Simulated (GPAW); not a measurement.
# InAs (F-43m) in GPAW: notebook, part 2 of 2

GPAW 26.7.0. Earlier steps stand in the parts before.

### Step 4. Relaxation of cell and atoms, PBEsol+D3(BJ)

Contents of run.py:

```python
from ase import Atoms
from ase.calculators.mixing import SumCalculator
from ase.filters import FrechetCellFilter
from ase.io import write
from ase.optimize import BFGS
from dftd3.ase import DFTD3
from gpaw import GPAW, PW, setup_paths

setup_paths.insert(0, '.')

atoms = Atoms(['In', 'As'],
              cell=[[0.0, 3.018, 3.018],
                    [3.018, 0.0, 3.018],
                    [3.018, 3.018, 0.0]],
              scaled_positions=[[0.0, 0.0, 0.0],
                                [0.75, 0.75, 0.75]],
              pbc=True)

calc = GPAW(mode=PW(600),
            xc='PBEsol',
            kpts={'size': (8, 8, 8), 'gamma': True},
            occupations={'name': 'fermi-dirac', 'width': 0.05},
            nbands=18,
            convergence={'density': 1e-05, 'forces': 0.0001},
            maxiter=150,
            txt='gpaw.txt')
atoms.calc = SumCalculator([calc, DFTD3(method='pbesol', damping='d3bj')])
opt = BFGS(FrechetCellFilter(atoms), trajectory='relax.traj', logfile='-')
done = opt.run(fmax=0.02, steps=60)
calc.write('gs.gpw')
write('result.traj', atoms)
print('Converged:', done)
print('Cell:', atoms.cell.cellpar().round(4))
print('Volume:', round(atoms.get_volume(), 4))
print(atoms.get_scaled_positions().round(5))
```

Potentials or basis: PAW data sets generated in the run's folder for this functional, pw.

The run is started by

```bash
$ gpaw-setup -f PBEsol As In
$ OMP_NUM_THREADS=1 python run.py
```

gpaw.txt:

```text
__  _  _
 | _ |_)|_||  |
 |__||  | ||/\| - 26.7.0

Input parameters:
  mode=PW(ecut=600.0),
  convergence={'density': 1e-05, 'forces': 0.0001},
  kpts=MonkhorstPack(size=(8, 8, 8), gamma=True),
  maxiter=150,
  nbands=18,
  occupations=Occupations(name='fermi-dirac', width=0.05),
  xc=XC(name='PBEsol')

Diagonalizing LCAO Hamiltonian
Converting LCAO to pw mode

                     As

       In

Atoms  # Å, Bohr magnetons
|   | symbol |        x |        y |        z |    initial magnetic moments |
|---|--------|----------|----------|----------|-----------------------------|
| 0 |     In | 0.000000 | 0.000000 | 0.000000 | ( 0.0000,  0.0000,  0.0000) |
| 1 |     As | 4.527000 | 4.527000 | 4.527000 | ( 0.0000,  0.0000,  0.0000) |

Unit cell  # Å
[... 503 lines left out ...]
|      yes | 3.009217 | 3.009217 | 0.000000 | 4.255676 | 60.000000 |

Number of symmetries: 24
Symmetry operations  # r_c * U_cc + t_c -> r_c
|    | kind |            matrix            |
|----|------|------------------------------|
|  0 |  E   |  1, 0, 0,  0, 1, 0,  0, 0, 1 |
|  1 |  σ   |  1, 0, 0,  0, 0, 1,  0, 1, 0 |
|  2 |  σ   |  1, 0,-1,  0, 1,-1,  0, 0,-1 |
|  3 |  C3  |  1, 0,-1,  0, 0,-1,  0, 1,-1 |
|  4 |  C3  |  1,-1, 0,  0,-1, 1,  0,-1, 0 |
|  5 |  σ   |  1,-1, 0,  0,-1, 0,  0,-1, 1 |
|  6 |  σ   |  0, 1, 0,  1, 0, 0,  0, 0, 1 |
|  7 |  C3  |  0, 1, 0,  0, 0, 1,  1, 0, 0 |
|  8 |  C2  |  0, 1,-1,  1, 0,-1,  0, 0,-1 |
[... 149 lines left out ...]
SCF iterations
|iter     | |      energy | eigst |  dens |force |
|---------|-|-------------|-------|-------|------|
|iter:   1| |   -8.713408 | -2.54 |       |      |
|iter:   2| |   -8.713040 | -4.89 | -2.36 |      |
|iter:   3| |   -8.711209c| -4.27 | -2.40 |      |
|iter:   4| |   -8.711189c| -5.27 | -3.10 |      |
|iter:   5| |   -8.711197c| -5.78 | -3.45 |      |
|iter:   6| |   -8.711196c| -7.89c| -4.57 |      |
|iter:   7| |   -8.711196c| -8.47c| -5.01c|      |
|iter:   8| |   -8.711196c| -8.68c| -5.54c|-16.08c|

Converged in 8 steps
Energy contributions relative to reference atoms: (reference = -221362.052302)
[... 41 lines left out ...]
Stress tensor  # eV/Ang^3
|         x |         y |         z |
|-----------|-----------|-----------|
| -0.011651 | -0.000000 | -0.000000 |
| -0.000000 | -0.011651 | -0.000000 |
| -0.000000 | -0.000000 | -0.011651 |

Forces  # eV/Ang
|       x |        y |        z |
|---------|----------|----------|
| 0.00000 | -0.00000 |  0.00000 |  # In   0
| 0.00000 | -0.00000 | -0.00000 |  # As   1

# Writing to gs.gpw (mode='')
```

Results:

```yaml
Free_energy: -9.3510 eV
Relaxed_volume: 27.25 Å³/atom
Relaxed_cell: a = 4.256 Å, b = 4.256 Å, c = 4.256 Å, α = 60.00°, β = 60.00°, γ = 60.00°
Space_group_after_relaxing_to_0.05_Å: F-43m (No. 216)
Energy_gained_by_relaxing: 0.3 meV/atom
Ionic_steps: 3
Pressure_after_relaxing: 0.0 GPa
Band_gap_on_the_k_mesh: none (metal or under the smearing width)
Dispersion_energy_per_atom: -0.320 eV
```

The path:
```tsv
step	energy change (eV)	largest force (eV/Å)	pressure (GPa)	volume (Å³)
1	0.0000	0.0000	-0.52	54.98
2	-0.0003	0.0000	-0.41	54.87
3	-0.0007	0.0000	0.01	54.50
```

Final structure:
```
CELL_PARAMETERS angstrom
0.00000 3.00922 3.00922
3.00922 0.00000 3.00922
3.00922 3.00922 0.00000
ATOMIC_POSITIONS crystal
In 0.00000 0.00000 0.00000
As 0.75000 0.75000 0.75000
```

Caveat: the real-space grid changes only in steps as the cell moves; pairwise dispersion overbinds metals, which lowers pressure and volume.

### Step 5. Relaxation of cell and atoms, PBEsol+D3(BJ)+ATM

run.py: that of step 4 with these lines changed.

```diff
@@ -26,3 +26,3 @@
             txt='gpaw.txt')
-atoms.calc = SumCalculator([calc, DFTD3(method='pbesol', damping='d3bj')])
+atoms.calc = SumCalculator([calc, DFTD3(damping='d3bj', params_tweaks=dict(method='pbesol', atm=True))])
 opt = BFGS(FrechetCellFilter(atoms), trajectory='relax.traj', logfile='-')
```

The run is started by

```bash
$ gpaw-setup -f PBEsol As In
$ OMP_NUM_THREADS=1 python run.py
```

The run converged. Its results:

```yaml
Free_energy: -9.3196 eV
Relaxed_volume: 27.33 Å³/atom
Relaxed_cell: a = 4.260 Å, b = 4.260 Å, c = 4.260 Å, α = 60.00°, β = 60.00°, γ = 60.00°
Space_group_after_relaxing_to_0.05_Å: F-43m (No. 216)
Energy_gained_by_relaxing: 0.1 meV/atom
Ionic_steps: 3
Pressure_after_relaxing: 0.0 GPa
Band_gap_on_the_k_mesh: none (metal or under the smearing width)
Dispersion_energy_per_atom: -0.303 eV
```

Step by step:
| step | energy change (eV) | largest force (eV/Å) | pressure (GPa) | volume (Å³) |
| --- | --- | --- | --- | --- |
| 1 | 0.0000 | 0.0000 | -0.34 | 54.98 |
| 2 | -0.0001 | 0.0000 | -0.27 | 54.91 |
| 3 | -0.0003 | 0.0000 | 0.00 | 54.66 |

Final structure:
```xyz
2
Lattice="0.0000 3.0122 3.0122 3.0122 0.0000 3.0122 3.0122 3.0122 0.0000" Properties=species:S:1:pos:R:3 pbc="T T T"
In    0.0000    0.0000    0.0000
As    4.5184    4.5184    4.5184
```

Levels at points of the mesh, in eV from the Fermi level:
| k point | band 6 | band 7 | band 8 | band 9 | band 10 | band 11 | band 12 | band 13 |
| --- | --- | --- | --- | --- | --- | --- | --- | --- |
| (0.00, 0.00, 0.00) | -12.01 | -0.27 | -0.05 | -0.05 | -0.05 | 3.80 | 3.80 | 3.80 |
| (0.50, 0.50, 0.00) | -9.92 | -5.97 | -2.44 | -2.44 | 1.37 | 1.94 | 9.11 | 9.25 |
| (0.50, 0.50, 0.50) | -10.48 | -5.92 | -1.07 | -1.07 | 0.85 | 4.58 | 4.58 | 6.69 |

Caveat: the real-space grid changes only in steps as the cell moves; pairwise dispersion overbinds metals, which lowers pressure and volume.

### Step 6. Relaxation of cell and atoms, PBEsol+D4

run.py: that of step 5 with these lines changed.

```diff
@@ -5,3 +5,3 @@
 from ase.optimize import BFGS
-from dftd3.ase import DFTD3
+from dftd4.ase import DFTD4
 from gpaw import GPAW, PW, setup_paths
@@ -26,3 +26,3 @@
             txt='gpaw.txt')
-atoms.calc = SumCalculator([calc, DFTD3(damping='d3bj', params_tweaks=dict(method='pbesol', atm=True))])
+atoms.calc = SumCalculator([calc, DFTD4(method='pbesol')])
 opt = BFGS(FrechetCellFilter(atoms), trajectory='relax.traj', logfile='-')
```

Potentials or basis: PAW data sets generated in the run's folder for this functional, pw.

The run is started by

```bash
$ gpaw-setup -f PBEsol As In
$ OMP_NUM_THREADS=1 python run.py
```

gpaw.txt:

```text
__  _  _
 | _ |_)|_||  |
 |__||  | ||/\| - 26.7.0

Input parameters:
  mode=PW(ecut=600.0),
  convergence={'density': 1e-05, 'forces': 0.0001},
  kpts=MonkhorstPack(size=(8, 8, 8), gamma=True),
  maxiter=150,
  nbands=18,
  occupations=Occupations(name='fermi-dirac', width=0.05),
  xc=XC(name='PBEsol')

Diagonalizing LCAO Hamiltonian
Converting LCAO to pw mode

                     As

       In

Atoms  # Å, Bohr magnetons
|   | symbol |        x |        y |        z |    initial magnetic moments |
|---|--------|----------|----------|----------|-----------------------------|
| 0 |     In | 0.000000 | 0.000000 | 0.000000 | ( 0.0000,  0.0000,  0.0000) |
| 1 |     As | 4.527000 | 4.527000 | 4.527000 | ( 0.0000,  0.0000,  0.0000) |

Unit cell  # Å
| periodic |        x |        y |        z |  lengths |    angles |
|----------|----------|----------|----------|----------|-----------|
|      yes | 0.000000 | 3.018000 | 3.018000 | 4.268097 | 60.000000 |
|      yes | 3.018000 | 0.000000 | 3.018000 | 4.268097 | 60.000000 |
|      yes | 3.018000 | 3.018000 | 0.000000 | 4.268097 | 60.000000 |

Number of symmetries: 24
Symmetry operations  # r_c * U_cc + t_c -> r_c
|    | kind |            matrix            |
|----|------|------------------------------|
|  0 |  E   |  1, 0, 0,  0, 1, 0,  0, 0, 1 |
|  1 |  σ   |  1, 0, 0,  0, 0, 1,  0, 1, 0 |
|  2 |  σ   |  1, 0,-1,  0, 1,-1,  0, 0,-1 |
|  3 |  C3  |  1, 0,-1,  0, 0,-1,  0, 1,-1 |
|  4 |  C3  |  1,-1, 0,  0,-1, 1,  0,-1, 0 |
|  5 |  σ   |  1,-1, 0,  0,-1, 0,  0,-1, 1 |
|  6 |  σ   |  0, 1, 0,  1, 0, 0,  0, 0, 1 |
|  7 |  C3  |  0, 1, 0,  0, 0, 1,  1, 0, 0 |
|  8 |  C2  |  0, 1,-1,  1, 0,-1,  0, 0,-1 |
|  9 |  S4  |  0, 1,-1,  0, 0,-1,  1, 0,-1 |
| 10 |  C3  |  0, 0, 1,  1, 0, 0,  0, 1, 0 |
| 11 |  σ   |  0, 0, 1,  0, 1, 0,  1, 0, 0 |
| 12 |  S4  |  0, 0,-1,  1, 0,-1,  0, 1,-1 |
| 13 |  C3  |  0, 0,-1,  0, 1,-1,  1, 0,-1 |
| 14 |  S4  |  0,-1, 1,  1,-1, 0,  0,-1, 0 |
| 15 |  C2  |  0,-1, 1,  0,-1, 0,  1,-1, 0 |
| 16 |  C3  |  0,-1, 0,  1,-1, 0,  0,-1, 1 |
[... 141 lines left out ...]
SCF iterations
|iter     | |      energy | eigst |  dens |force |
[... 83 lines left out ...]
|----------|-----------|-----------|-----------|----------|-----------|
|      yes | -0.000000 |  3.018714 |  3.018714 | 4.269107 | 60.000000 |
|      yes |  3.018714 | -0.000000 |  3.018714 | 4.269107 | 60.000000 |
|      yes |  3.018714 |  3.018714 | -0.000000 | 4.269107 | 60.000000 |

Number of symmetries: 6
Symmetry operations  # r_c * U_cc + t_c -> r_c
|   | kind |            matrix            |
|---|------|------------------------------|
| 0 |  E   |  1, 0, 0,  0, 1, 0,  0, 0, 1 |
| 1 |  σ   |  1, 0, 0,  0, 0, 1,  0, 1, 0 |
| 2 |  σ   |  0, 1, 0,  1, 0, 0,  0, 0, 1 |
| 3 |  C3  |  0, 1, 0,  0, 0, 1,  1, 0, 0 |
| 4 |  C3  |  0, 0, 1,  1, 0, 0,  0, 1, 0 |
| 5 |  σ   |  0, 0, 1,  0, 1, 0,  1, 0, 0 |
[... 134 lines left out ...]
SCF iterations
|iter     | |      energy | eigst |  dens |force |
|---------|-|-------------|-------|-------|------|
|iter:   1| |   -8.940704 | -0.34 |       |      |
|iter:   2| |   -8.896929 | -2.36 | -1.19 |      |
|iter:   3| |   -8.717868 | -1.99 | -1.23 |      |
|iter:   4| |   -8.716503 | -3.41 | -1.82 |      |
|iter:   5| |   -8.716344c| -4.24 | -2.37 |      |
|iter:   6| |   -8.716367c| -5.72 | -3.16 |      |
|iter:   7| |   -8.716369c| -6.61 | -3.62 |      |
|iter:   8| |   -8.716369c| -8.29c| -4.64 |      |
|iter:   9| |   -8.716369c| -8.53c| -5.34c|      |
|iter:  10| |   -8.716369c| -9.03c| -6.03c|-6.10c|

Converged in 10 steps
Energy contributions relative to reference atoms: (reference = -221362.052302)
[... 41 lines left out ...]
Stress tensor  # eV/Ang^3
|         x |         y |         z |
|-----------|-----------|-----------|
| -0.007884 | -0.000000 | -0.000000 |
| -0.000000 | -0.007884 | -0.000000 |
| -0.000000 | -0.000000 | -0.007884 |

Forces  # eV/Ang
|        x |        y |        z |
|----------|----------|----------|
|  0.00000 |  0.00000 |  0.00000 |  # In   0
| -0.00000 | -0.00000 | -0.00000 |  # As   1

Interpolating wave functions to new cell

                     As

       In

Atoms  # Å, Bohr magnetons
|   | symbol |        x |        y |        z |    initial magnetic moments |
|---|--------|----------|----------|----------|-----------------------------|
| 0 |     In | 0.000000 | 0.000000 | 0.000000 | ( 0.0000,  0.0000,  0.0000) |
| 1 |     As | 4.531807 | 4.531807 | 4.531807 | ( 0.0000,  0.0000,  0.0000) |

Unit cell  # Å
| periodic |        x |        y |        z |  lengths |    angles |
|----------|----------|----------|----------|----------|-----------|
|      yes | 0.000001 | 3.021204 | 3.021204 | 4.272628 | 59.999979 |
|      yes | 3.021204 | 0.000001 | 3.021204 | 4.272628 | 59.999979 |
|      yes | 3.021204 | 3.021204 | 0.000001 | 4.272628 | 59.999979 |

Number of symmetries: 6
Symmetry operations  # r_c * U_cc + t_c -> r_c
|   | kind |            matrix            |
|---|------|------------------------------|
| 0 |  E   |  1, 0, 0,  0, 1, 0,  0, 0, 1 |
| 1 |  σ   |  1, 0, 0,  0, 0, 1,  0, 1, 0 |
| 2 |  σ   |  0, 1, 0,  1, 0, 0,  0, 0, 1 |
| 3 |  C3  |  0, 1, 0,  0, 0, 1,  1, 0, 0 |
| 4 |  C3  |  0, 0, 1,  1, 0, 0,  0, 1, 0 |
| 5 |  σ   |  0, 0, 1,  0, 1, 0,  1, 0, 0 |
[... 188 lines left out ...]
Stress tensor  # eV/Ang^3
|         x |         y |         z |
|-----------|-----------|-----------|
| -0.006927 | -0.000000 | -0.000000 |
| -0.000000 | -0.006927 | -0.000000 |
| -0.000000 | -0.000000 | -0.006927 |

Forces  # eV/Ang
|        x |        y |        z |
|----------|----------|----------|
| -0.00000 | -0.00000 | -0.00000 |  # In   0
|  0.00000 |  0.00000 |  0.00000 |  # As   1

# Writing to gs.gpw (mode='')
```

Hardware: 1 thread of Arm Neoverse V1, shared host.

What came out:

```
Free energy                            : -9.1237 eV
Relaxed volume                         : 27.58 Å³/atom
Relaxed cell                           : a = 4.273 Å, b = 4.273 Å, c = 4.273 Å, α = 60.00°, β = 60.00°, γ = 60.00°
Space group after relaxing (to 0.05 Å) : F-43m (No. 216)
Energy gained by relaxing              : 0.1 meV/atom
Ionic steps                            : 3
Pressure after relaxing                : 0.0 GPa
Band gap on the k mesh                 : none (metal or under the smearing width)
Dispersion energy per atom             : -0.203 eV
```

The path:
```
step  energy change (eV)  largest force (eV/Å)  pressure (GPa)  volume (Å³)
   1              0.0000                0.0000            0.19        54.98
   2              0.0000                0.0000            0.15        55.02
   3             -0.0001                0.0000            0.00        55.15
```

Final structure:
```yaml
crystal:
  lattice:
    - [0.00000, 3.02120, 3.02120]
    - [3.02120, 0.00000, 3.02120]
    - [3.02120, 3.02120, 0.00000]
  atoms:
    - { symbol: In, position: [0.00000, 0.00000, 0.00000] }
    - { symbol: As, position: [0.75000, 0.75000, 0.75000] }
```

Caveat: the real-space grid changes only in steps as the cell moves; pairwise dispersion overbinds metals, which lowers pressure and volume.

### Step 7. The runs side by side

| level | gap on the mesh (eV) | pressure (GPa) | relaxed volume (Å³/atom) |
| --- | --- | --- | --- |
| PBEsol | none | 0.0 | 28.08 |
| PBEsol+D3 | none | 0.1 | 27.50 |
| PBEsol+D3(BJ) | none | 0.0 | 27.25 |
| PBEsol+D3(BJ)+ATM | none | 0.0 | 27.33 |
| PBEsol+D4 | none | 0.0 | 27.58 |

Alike in all rows: task relaxation of cell and atoms; potentials or basis PAW data sets generated in the run's folder for this functional, pw; no spin polarisation; cell relaxed; k mesh 8 × 8 × 8; cutoff (eV) 600; smearing fermi-dirac 0.05 eV.

Caveats: the real-space grid changes only in steps as the cell moves; pairwise dispersion overbinds metals, which lowers pressure and volume (some runs).

Total energies depend on the potentials used, so only differences within one code and one set of settings carry meaning.
